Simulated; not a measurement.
The cell is COD entry 1539527, as deposited and not checked against the literature; nothing was relaxed. It is an old determination, and later ones may differ.

LiIn: DFT, PBE, PAW with the program's default frozen-core files, scalar-relativistic.

```yaml
crystal:
  lattice:
    - [0.0, 3.393, 3.393]
    - [3.393, 0.0, 3.393]
    - [3.393, 3.393, 0.0]
  atoms:
    - { symbol: Li, position: [0.0, 0.0, 0.0] }
    - { symbol: Li, position: [0.25, 0.25, 0.25] }
    - { symbol: In, position: [0.5, 0.5, 0.5] }
    - { symbol: In, position: [0.75, 0.75, 0.75] }
kpoints:
  mp_grid: { grid: [9, 9, 9] }
  band_path:
    path:
      - [0.0, 0.0, 0.0]
      - [0.5, 0.0, 0.5]
      - [0.625, 0.25, 0.625]
      - [0.375, 0.375, 0.75]
      - [0.0, 0.0, 0.0]
      - [0.5, 0.5, 0.5]
      - [0.5, 0.25, 0.75]
      - [0.5, 0.0, 0.5]
    npoints: 8
scf:
  occupations: { method: fermi_dirac, width: 0.08 }
hamiltonian:
  xc: pbe
  pseudopotentials: { kind: paw }
output:
  forces: true
  stress: true
  eigenvalues: true
  efg: { contact_densities: true }
  populations: true
  bader: true
  dos: { projected: true, de: 0.2, e_range: [-14, 8] }
```

Output:

```
In: output.efg is read without spin–orbit coupling, which moves field gradients at and beside such atoms by some per cent and up to a factor of two; PAW files take it under magnetization.noncollinear and magnetization.spin_orbit
Engine: dft
Pseudopotentials: kind: paw
Pseudopotential: Li, paw, valence charge 3, recommended cutoff 420 eV (normal)
Pseudopotential: In, paw, valence charge 13, recommended cutoff 420 eV (normal)
Functional definition: PBE
  parameter kappa = 0.804
  parameter beta = 0.06672455060314922
  exchange = pbe_x(kappa = kappa, mu = beta*pi^2/3)
  correlation = pbe_c(beta = beta)
Crystal: 4 atoms, lattice volume = 78.123 Å³
Basis set: ecut = 420 eV, 1471 PW (Γ), exchange–correlation on 72×72×72 points (8 copies of the dense FFT grid, shifted against one another)
Bands: 20, of which v1, the nominal top of the filled ones, is band 16 counted from 1 (15 counted from 0)
Symmetry: 48 space group operations
Space group: Fd-3m (ITA 227), of the structure as read, at distance tolerance 4.3e-5 Å
k-points: 35 of 729
Non-local potential: Li, projectors of the file, l = 0: 3, l = 1: 2, l = 2: 1
Non-local potential: In, projectors of the file, l = 0: 2, l = 1: 2, l = 2: 2, l = 3: 2
PAW form: soft (Blöchl's): semilocal exchange-correlation on the pseudo side does not see the compensation charge
PAW one-centre angular grid: Li, 110 points (default); XC on 64 Gauss nodes
PAW one-centre angular grid: In, 590 points (default); XC on 64 Gauss nodes
Initial density: superposition of atomic densities (neutral atoms: chi_scale 0, normalization atom), corrected by the library's trained network
Initial wavefunctions: pseudopotential atomic-orbital guess
Functional: x = pbe(κ = 0.804, μ = 0.2195149727645171), c = pbe(β = 0.06672455060314922)
SCF iter   1: F=—  HF=-11606.136547 eV  |F-HF|=—  |Δ(HF+E_count)|=         —  Δρ=1.94e-3  dr2=5.04e-3  ethr=1.77e-3  ⟨swp⟩=5.5  Hψ=3285  notcnv=0
preconditioner: auto → Kerker (q_TF=auto, 2.351 Å⁻¹)  [metal: Δε(μ)=0.058 eV  Ē_g=14.296 eV  σ=0.080 eV  W_gap=0.18  n_scr=14 (ndim 8)  ℏωp=22.2 eV  f_vac=0.000  D(μ)=0.96/eV (n_scr^D=0)]
SCF iter   2: F=—  HF=-11606.133986 eV  |F-HF|=—  |Δ(HF+E_count)|=   2.56e-3  Δρ=1.52e-3  dr2=3.44e-3  ethr=1.58e-5  ⟨swp⟩=2.3  Hψ=1357  notcnv=0
SCF iter   3: F=—  HF=-11606.133526 eV  |F-HF|=—  |Δ(HF+E_count)|=   4.61e-4  Δρ=6.14e-4  dr2=6.58e-4  ethr=1.08e-5  ⟨swp⟩=2.0  Hψ=811  notcnv=0
SCF iter   4: F=—  HF=-11606.133309 eV  |F-HF|=—  |Δ(HF+E_count)|=   2.16e-4  Δρ=3.06e-4  dr2=5.10e-5  ethr=2.06e-6  ⟨swp⟩=2.0  Hψ=836  notcnv=0
SCF iter   5: F=—  HF=-11606.133298 eV  |F-HF|=—  |Δ(HF+E_count)|=   1.11e-5  Δρ=4.93e-5  dr2=1.79e-6  ethr=1.60e-7  ⟨swp⟩=2.1  Hψ=1101  notcnv=0
SCF iter   6: F=—  HF=-11606.133298 eV  |F-HF|=—  |Δ(HF+E_count)|=  4.97e-10  Δρ=1.47e-5  dr2=1.36e-7  ethr=5.58e-9  ⟨swp⟩=3.0  Hψ=1248  notcnv=0
SCF iter   7: F=-11606.133298 eV  HF=-11606.133298 eV  |F-HF|=1.23e-9  |Δ(HF+E_count)|=   1.16e-8  Δρ=1.97e-6  dr2=2.75e-9  ethr=3.13e-10  ⟨swp⟩=4.5  Hψ=2359  notcnv=0
SCF 1 converged in 7 iterations: F = -11606.133298 eV  dr2 = 2.75e-9
  greatest PAW one-centre occupation: 1.000 electrons in one spin orbital (limit 2), on the Li atom at site 1 (counted from 0), in its partial waves of l = 0
NSCF: frozen V_eff on 57 k-points
SCF converged after 7 iterations
Free energy (F): -11606.133298 eV
Harris-Foulkes:  -11606.133298 eV  (|F-HF|=1.23e-9)
Internal energy: -11606.113914 eV  (E = F + TS)
E sigma→0 (E₀):  -11606.123606 eV
Entropy (-TS):   -0.019384 eV (-4.846 meV/atom)
Fermi energy:    8.524786 eV
--- Per-component energies (eV) ---
  E_band       = -251.757940
  E_kinetic    = 530.904062
  E_local      = -2712.064082  (includes V_loc(G=0)·N_el)
  E_nonlocal   = 665.290952
  E_hartree    = 1061.099202
  E_xc         = -453.549035
  E_vxc        = -228.324958  (∫ρ·V_xc dr)
  E_paw        = -8350.054013  (= ΣΔE_a)
  E_vpaw       = -629.759436  (= ΣTr[D̂ρ^β])
  E_aug_tail   = 0.000079  (compensation charges beyond the density's cutoff)
  E_ewald      = -2347.741079
  E_smearing   = -0.019384  (= −TS)
  E_closure    = 0.000000  (closes the sum)
  Σ components = -11606.133298   (vs F -11606.133298, Δ=0.00e0)
--- Forces (eV/Å), atoms counted from 1 ---
  atom   1  Li    -0.00000000    -0.00000000    -0.00000000
  atom   2  Li    -0.00000000    -0.00000000     0.00000000
  atom   3  In    -0.00000000     0.00000000     0.00000000
  atom   4  In     0.00000000    -0.00000000    -0.00000000
  max |Σ_I F_I| component: 6.94e-17 eV/Å
--- Stress (GPa, compression-positive) ---
        1.865320      -0.000000      -0.000000
       -0.000000       1.865320       0.000000
       -0.000000      -0.000000       1.865320
  P = ⅓ Tr σ = 1.8653 GPa (18.653 kbar)
--- PAW observables at the nuclei: V_zz in 10²¹ V/m², potentials from the cell's mean, atoms counted from 1 ---
  atom   1  Li V_zz =    -0.000000   η = 0.0000   by run symmetry: forbidden
            electrostatic potential = -169.979798 V   contact ρ = 94.448326 e/Å³
  atom   2  Li V_zz =    -0.000000   η = 0.0000   by run symmetry: forbidden
            electrostatic potential = -169.979798 V   contact ρ = 94.448326 e/Å³
  atom   3  In V_zz =    -0.000000   η = 0.0000   by run symmetry: forbidden
            electrostatic potential = -7936.965910 V   contact ρ = 1133029.570017 e/Å³
  atom   4  In V_zz =    -0.000000   η = 0.0000   by run symmetry: forbidden
            electrostatic potential = -7936.965910 V   contact ρ = 1133029.570017 e/Å³
--- Band table (eV; the first three rows and the last of 35) ---
  k-point 0: bands = ["-38.9974", "-38.9785", "-6.7562", "-6.7562", "-6.7562", "-6.7059", "-6.7059", "-6.3453", "-6.3453", "-6.3453", "-6.2819", "-6.2819", "-0.7735", "9.1559", "9.2057", "9.2057", "9.2057", "9.5751", "9.5751", "9.5751"]
  k-point 1: bands = ["-38.9970", "-38.9789", "-6.7708", "-6.7708", "-6.7533", "-6.6862", "-6.6862", "-6.3545", "-6.3545", "-6.3495", "-6.2751", "-6.2751", "-0.6635", "7.3341", "8.6794", "8.6794", "9.1974", "10.1919", "10.1919", "11.2218"]
  k-point 2: bands = ["-38.9958", "-38.9801", "-6.7879", "-6.7879", "-6.7462", "-6.6578", "-6.6578", "-6.3692", "-6.3692", "-6.3595", "-6.2647", "-6.2647", "-0.3394", "5.5811", "8.1919", "8.1919", "8.9206", "10.3068", "10.3068", "11.8868"]
  k-point 34: bands = ["-38.9892", "-38.9867", "-6.8421", "-6.8355", "-6.6399", "-6.5775", "-6.5403", "-6.4767", "-6.4761", "-6.4204", "-6.2122", "-6.2051", "1.8196", "2.6941", "5.0203", "5.4778", "10.1670", "10.4811", "11.4905", "12.5412"]
--- Löwdin populations: 4 sites ---
  site symbol       q [e]
     0     Li      2.2811
     1     Li      2.2811
     2     In     13.6491
     3     In     13.6491
  spilling = 0.004360 (of n_electrons = 32.000000)
--- Bader charges: 4 sites ---
  site symbol  charge [e]  shift [e]
     0     Li      0.8413     0.0003
     1     Li      0.8413     0.0003
     2     In     -0.8413     0.0003
     3     In     -0.8413     0.0003
  estimated error of the sums over rays = 1.3e-4 e
```

populations.tsv:

```
# site	symbol	l	j	q
# orbitals = lowdin
# n_electrons = 32.000000
# spilling = 0.004360
0	Li	0_1S	-	1.951972
0	Li	0_2S	-	0.329139
1	Li	0_1S	-	1.951972
1	Li	0_2S	-	0.329139
2	In	0_5S	-	1.110750
2	In	1_5P	-	2.559208
2	In	2_4D	-	9.979164
3	In	0_5S	-	1.110750
3	In	1_5P	-	2.559208
3	In	2_4D	-	9.979164
```

bader_charges.tsv:

```
# site	symbol	x_ang	y_ang	z_ang	partial_charge_e	electrons	volume_ang3	relative_density_drop	shared_charge_e	partial_wave_shift_e
# quadrature_error_electrons = 1.3e-4
0	Li	0.0000	0.0000	0.0000	0.84135	2.15865	4.27	-	0.84135	0.00033
1	Li	1.6965	1.6965	1.6965	0.84135	2.15865	4.27	-	0.84135	0.00033
2	In	3.3930	3.3930	3.3930	-0.84135	49.84135	34.79	-	-0.84135	0.00033
3	In	5.0895	5.0895	5.0895	-0.84135	49.84135	34.79	-	-0.84135	0.00033
```

Timing: the run behind this (4 atoms in its input) needed 29 s on one thread (processor not recorded). The program was a development build.
